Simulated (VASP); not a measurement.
# WS2 (P6_3/mmc) in VASP: settings compared, part 3 of 4

VASP 6.6.1. Earlier steps stand in the parts before.

**5. Relaxation of cell and atoms, PBE**

This run uses another cell than the first one, of 20.65 Å³/atom, 1.132 times its volume.

Input file INCAR:

```
SYSTEM = WS2
PREC = Accurate
ENCUT = 600
EDIFF = 1E-7
ISMEAR = 0
SIGMA = 0.03
LREAL = .False.
LASPH = .True.
NELM = 80
ALGO = Normal
ISIF = 3
LWAVE = .False.
LCHARG = .False.
GGA = PE
IBRION = 2
NSW = 90
EDIFFG = -0.005
KPAR = 2
```

Input file KPOINTS:

```
regular mesh
0
Gamma
  12 12 3
  0 0 0
```

Input file POSCAR:

```
WS2                                     
1.0
    3.1885959273      0.0000000000      0.0000000000
   -1.5942979636      2.7614050714      0.0000000000
   -0.0000000000      0.0000000000     14.0731052365
  W               S             
     2     4
Direct
     0.3333333300000021    0.6666666699999979    0.2500000000000000
     0.6666666699999979    0.3333333300000021    0.7500000000000000
     0.3333333300000021    0.6666666699999979    0.6383814384044788
     0.6666666699999979    0.3333333300000021    0.1383814384044789
     0.3333333300000021    0.6666666699999979    0.8616185615955212
     0.6666666699999979    0.3333333300000021    0.3616185615955211
```

Potentials or basis: VASP PAW PBE potentials, release 64 (W_sv, S).

Command:

```
$ cat potpaw_PBE.64/W_sv/POTCAR potpaw_PBE.64/S/POTCAR > POTCAR
$ mpirun -np 2 vasp_std > vasp.out
```

OUTCAR:

```text
SYSTEM = WS2
   PREC = Accurate
   ENCUT = 600
   EDIFF = 1E-7
   ISMEAR = 0
   LREAL = .False.
   LASPH = .True.
   NELM = 80
   ISIF = 3
   GGA = PE
   IBRION = 2
   NSW = 90
   EDIFFG = -0.005

 ion  position               nearest neighbor table
   1  0.333  0.667  0.250-   4 2.42   6 2.42   4 2.42   6 2.42   4 2.42   6 2.42
   2  0.667  0.333  0.750-   3 2.42   5 2.42   3 2.42   5 2.42   3 2.42   5 2.42
   3  0.333  0.667  0.638-   2 2.42   2 2.42   2 2.42
   4  0.667  0.333  0.138-   1 2.42   1 2.42   1 2.42
   5  0.333  0.667  0.862-   2 2.42   2 2.42   2 2.42
   6  0.667  0.333  0.362-   1 2.42   1 2.42   1 2.42

  LATTYP: Found a hexagonal cell.
 ALAT       =     3.1885959273
 C/A-ratio  =     4.4135743623

  Lattice vectors:

 A1 = (   3.1885959273,   0.0000000000,   0.0000000000)
 A2 = (  -1.5942979636,   2.7614050714,   0.0000000000)
 A3 = (   0.0000000000,   0.0000000000,  14.0731052365)

Analysis of symmetry for initial positions (statically):
=====================================================================
 Subroutine PRICEL returns:
 Original cell was already a primitive cell.

 Routine SETGRP: Setting up the symmetry group for a
 hexagonal supercell.

 Subroutine GETGRP returns: Found 24 space group operations
 (whereof 12 operations were pure point group operations)
 out of a pool of 24 trial point group operations.

The static configuration has the point symmetry D_3d.
 The point group associated with its full space group is D_6h.

Analysis of symmetry for dynamics (positions and initial velocities):
=====================================================================
 Subroutine PRICEL returns:
 Original cell was already a primitive cell.

 Routine SETGRP: Setting up the symmetry group for a
 hexagonal supercell.

 Subroutine GETGRP returns: Found 24 space group operations
 (whereof 12 operations were pure point group operations)
 out of a pool of 24 trial point group operations.

The dynamic configuration has the point symmetry D_3d.
 The point group associated with its full space group is D_6h.

 Subroutine INISYM returns: Found 24 space group operations
 (whereof 12 operations are pure point group operations),
 and found     1 'primitive' translations

----------------------------------------------------------------------------------------

                                     Primitive cell

  volume of cell :     123.9138

  direct lattice vectors                    reciprocal lattice vectors
     3.188595927  0.000000000  0.000000000     0.313617662  0.181067242  0.000000000
    -1.594297964  2.761405071  0.000000000     0.000000000  0.362134484  0.000000000
     0.000000000  0.000000000 14.073105237     0.000000000  0.000000000  0.071057523

  length of vectors
     3.188595927  3.188595924 14.073105237     0.362134483  0.362134484  0.071057523

  position of ions in fractional coordinates (direct lattice)
     0.333333330  0.666666670  0.250000000
     0.666666670  0.333333330  0.750000000
     0.333333330  0.666666670  0.638381438
     0.666666670  0.333333330  0.138381438
     0.333333330  0.666666670  0.861618562
     0.666666670  0.333333330  0.361618562

  ion indices of the primitive-cell ions
   primitive index   ion index
                 1           1
                 2           2
                 3           3
[... 72 lines left out ...]
   LASPH  =      T    aspherical Exc in radial PAW
   ENCUT  =  600.0 eV  44.10 Ry    6.64 a.u.   6.37  6.37 28.11*2*pi/ulx,y,z
   NELM   =     80;   NELMIN=  2; NELMDL= -5     # of ELM steps
   EDIFF  = 0.1E-06   stopping-criterion for ELM
   LREAL  =      F    real-space projection
   EDIFFG = -.5E-02   stopping-criterion for IOM
   NSW    =     90    number of steps for IOM
   IBRION =      2    ionic relax: 0-MD 1-quasi-New 2-CG
   NFREE  =      1    steps in history (QN), initial steepest desc. (CG)
   ISIF   =      3    stress and relaxation
   ISYM   =      2    0-nonsym 1-usesym 2-fastsym
   POTIM  = 0.5000    time-step for ionic-motion
   TEBEG  =    0.0;   TEEND  =   0.0 temperature during run
   PSTRESS=    0.0 pullay stress
   NELECT =      52.0000    total number of electrons
   NUPDOWN=      -1.0000    fix difference up-down
   EMIN   =  10.00;   EMAX   =-10.00  energy-range for DOS
   EFERMI =   0.00;   METHOD = LEGACY
   ISMEAR =     0;   SIGMA  =   0.03  broadening in eV -4-tet -1-fermi 0-gaus
   EFERMI_NEDOS =   21; number of points for ismear=-14 and -15
   IALGO  =     38    algorithm
   IMIX   =      4    mixing-type and parameters
     AMIX     =   0.40;   BMIX     =  1.00
     AMIX_MAG =   1.60;   BMIX_MAG =  1.00
  volume/ion in A,a.u.               =      20.65       139.37
  Fermi-wavevector in a.u.,A,eV,Ry     =   1.225658  2.316158 20.439195  1.502238
  Thomas-Fermi vector in A             =   2.360688
   LORBIT       =      0    0 simple, 1 ext, 2 COOP (PROOUT), +10 PAW based schemes
   GGA     = PE    functional components
   LHFCALC =     F    Hartree Fock is set to
   AEXX    =    0.0000 exact exchange contribution
   IVDW    =     0    specifies the selected vdW correction
   LEPSILON=     F    determine dielectric tensor
   LRPA    =     F    only Hartree local field effects (RPA)
 conjugate gradient relaxation of ions
 non-spin polarized calculation
 Gauss-broadening in eV      SIGMA  =   0.03
  energy-cutoff  :      600.00
  volume of cell :      123.91
 maximum number of plane-waves:      4171
 NGX is ok and might be reduce to    28
   NGX = 13   NGY = 13   NGZ = 57

--------------------------------------- Ionic step        1  -------------------------------------------

 number of electron      51.9999995 magnetization

 Free energy of the ion-electron system (eV)
  ---------------------------------------------------
  ext. energy  EPLUGINS =         0.00000000
  ---------------------------------------------------
  free energy    TOTEN  =       -47.36280390 eV

  energy without entropy =      -47.36280390  energy(sigma->0) =      -47.36280390

------------------------ aborting loop because EDIFF is reached ----------------------------------------

  FORCE on cell =-STRESS in cart. coord.  units (eV):
  Direction    XX          YY          ZZ          XY          YZ          ZX
  --------------------------------------------------------------------------------------
  -------------------------------------------------------------------------------------
  Total       -0.0281723     -0.0281723      0.0805967     -0.0000000      0.0000000      0.0000000
  in kB       -0.3642619     -0.3642619      1.0420967     -0.0000000      0.0000000      0.0000000
  external PRESSURE =       0.1045243 kB  Pullay stress =       0.0000000 kB
[... 101 lines left out ...]
  FREE ENERGIE OF THE ION-ELECTRON SYSTEM (eV)
  ---------------------------------------------------
  free  energy   TOTEN  =       -47.3628585755 eV

  energy  without entropy=      -47.3628585755  energy(sigma->0) =      -47.36285858

[... ionic steps 4 to 26 ...]

--------------------------------------- Ionic step       27  -------------------------------------------

 number of electron      52.0000002 magnetization

------------------------ aborting loop because EDIFF is reached ----------------------------------------
[... 75 lines left out ...]
--------------------------------------- Ionic step       29  -------------------------------------------

 number of electron      52.0000002 magnetization

 Free energy of the ion-electron system (eV)
  ---------------------------------------------------
  ext. energy  EPLUGINS =         0.00000000
  ---------------------------------------------------
  free energy    TOTEN  =       -47.36462439 eV

  energy without entropy =      -47.36462439  energy(sigma->0) =      -47.36462439

 E-fermi :   5.3045     XC(G=0):  -9.6653

 val. band max:        4.9662715721   @ k =   0.0000   0.0000   0.0000
 cond. band min:       6.5644918847   @ k =   0.3333   0.3333   0.0000
 fundamental gap:      1.5982203126
 Fermi energy:         5.3045244927

 k-point     1 :       0.0000    0.0000    0.0000
  band No.  band energies     occupation
      1     -69.2884      2.00000
      2     -69.2884      2.00000
      3     -33.5163      2.00000
      4     -33.5163      2.00000
      5     -33.3726      2.00000
      6     -33.3726      2.00000
[... 805 lines left out ...]
     30       7.4150      0.00000
     31       8.3289      0.00000

 [... further k-points ...]

------------------------ aborting loop because EDIFF is reached ----------------------------------------

  FORCE on cell =-STRESS in cart. coord.  units (eV):
  Direction    XX          YY          ZZ          XY          YZ          ZX
  --------------------------------------------------------------------------------------
  -------------------------------------------------------------------------------------
  Total       -0.0037370     -0.0037370      0.0274048     -0.0000000      0.0000000      0.0000000
  in kB       -0.0468494     -0.0468494      0.3435673     -0.0000000      0.0000000      0.0000000
  external PRESSURE =       0.0832895 kB  Pullay stress =       0.0000000 kB
[... 21 lines left out ...]
  FREE ENERGIE OF THE ION-ELECTRON SYSTEM (eV)
  ---------------------------------------------------
  free  energy   TOTEN  =       -47.3646243871 eV

  energy  without entropy=      -47.3646243871  energy(sigma->0) =      -47.36462439

 reached required accuracy - stopping structural energy minimisation
```

It took 11 min on 2 MPI ranks of Intel Xeon 6975P-C (Granite Rapids), shared host; peak memory 0.38 GiB.

Results:

* Free energy: -47.3646 eV
* Relaxed volume: 21.30 Å³/atom
* Relaxed cell: a = 3.188 Å, b = 3.188 Å, c = 14.519 Å, α = 90.00°, β = 90.00°, γ = 120.00°
* Space group after relaxing (to 0.05 Å): P6_3/mmc (No. 194)
* Energy gained by relaxing: 0.3 meV/atom
* Ionic steps: 29
* Pressure after relaxing: 0.0 GPa
* Band gap on the k mesh: 1.60 eV, indirect (least direct gap 1.79 eV)

Forces in eV/Å, atoms in the order of the input:
```
W    0.000  0.000  0.000
W    0.000  0.000  0.000
S    0.000  0.000 -0.002
S    0.000  0.000 -0.002
S    0.000  0.000  0.002
S    0.000  0.000  0.002
```

The path:
```csv
step,energy change (eV),largest force (eV/Å),pressure (GPa),volume (Å³)
1,0.0000,0.0046,0.01,123.91
2,0.0000,0.0152,0.00,123.94
3,-0.0001,0.0223,-0.01,123.95
4,-0.0001,0.0189,0.02,123.96
5,-0.0001,0.0090,0.11,123.98
6,-0.0002,0.0092,0.10,124.01
7,-0.0002,0.0103,0.08,124.12
8,-0.0004,0.0123,0.02,124.32
9,-0.0006,0.0162,-0.08,124.74
10,-0.0007,0.0231,-0.28,125.58
11,-0.0007,0.0205,-0.21,125.29
12,-0.0007,0.0190,-0.20,125.33
13,-0.0008,0.0160,-0.19,125.39
14,-0.0009,0.0101,-0.17,125.52
15,-0.0010,0.0021,-0.12,125.77
16,-0.0011,0.0271,-0.03,126.29
17,-0.0012,0.0233,-0.01,126.42
18,-0.0016,0.0130,0.03,126.83
19,-0.0017,0.0061,0.13,127.65
20,-0.0017,0.0020,0.09,127.32
21,-0.0018,0.0128,-0.01,127.53
22,-0.0018,0.0143,-0.02,127.55
23,-0.0018,0.0100,-0.02,127.66
24,-0.0018,0.0070,-0.03,127.73
25,-0.0018,0.0007,-0.04,127.89
26,-0.0018,0.0038,-0.04,127.81
27,-0.0018,0.0057,0.03,127.79
28,-0.0018,0.0035,0.01,127.80
29,-0.0018,0.0023,0.01,127.80
```

Final structure:
```xyz
6
Lattice="3.1881 0.0000 0.0000 -1.5941 2.7610 0.0000 0.0000 0.0000 14.5187" Properties=species:S:1:pos:R:3 pbc="T T T"
W     0.0000    1.8407    3.6297
W     1.5941    0.9203   10.8890
S     0.0000    1.8407    9.3182
S     1.5941    0.9203    2.0588
S     0.0000    1.8407   12.4599
S     1.5941    0.9203    5.2005
```

Caveat: spin-orbit coupling is left out, which moves the levels of the heavy elements; an odd mesh through Γ misses points on the zone boundary, where band edges often lie; this functional lacks dispersion, which binds the layers, so the pressure and a relaxed spacing across them are unreliable.

[end of part 3 of 4]
